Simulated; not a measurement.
Li2S:

```
S Li
1.0
     0.00000    2.84450    2.84450
     2.84450    0.00000    2.84450
     2.84450    2.84450    0.00000
S Li
1 2
Direct
  0.00000 0.00000 0.00000
  0.75000 0.75000 0.75000
  0.25000 0.25000 0.25000
```

Base run:

| Item | Value |
| --- | --- |
| Program | unnamed code |
| Functional | r2SCAN |
| Potentials or basis | all-electron LAPW, scalar-relativistic |
| Cutoff | 152 eV (chosen from the basis error) |
| Basis error allowed | 0.002 eV/atom |
| k mesh | 8 × 8 × 8 |
| Occupations | fermi-dirac, width 0.05 eV |
| Spin | no spin polarisation |

Its results: band gap on the k mesh 3.88 eV, indirect (least direct gap 4.96 eV); pressure 0.0 GPa.

Q: The run is repeated on the same cell with these changes: functional from r2SCAN to PBEsol. What comes out?

A: Band gap on the k mesh 3.22 eV, indirect (least direct gap 4.12 eV); pressure -0.8 GPa.

r2SCAN gives the wider gap, since meta-GGAs in the generalised Kohn-Sham scheme recover part of the derivative discontinuity.

Wall time of the runs with 3 atoms in the input: PBEsol band structure, 2.3 s; r2SCAN band structure, 2.6 s. They ran on 2 threads of Intel Xeon Platinum 8375C (Ice Lake). The times give a sense of scale, and aren't a controlled comparison. The hosts were shared, and the program was a development build.
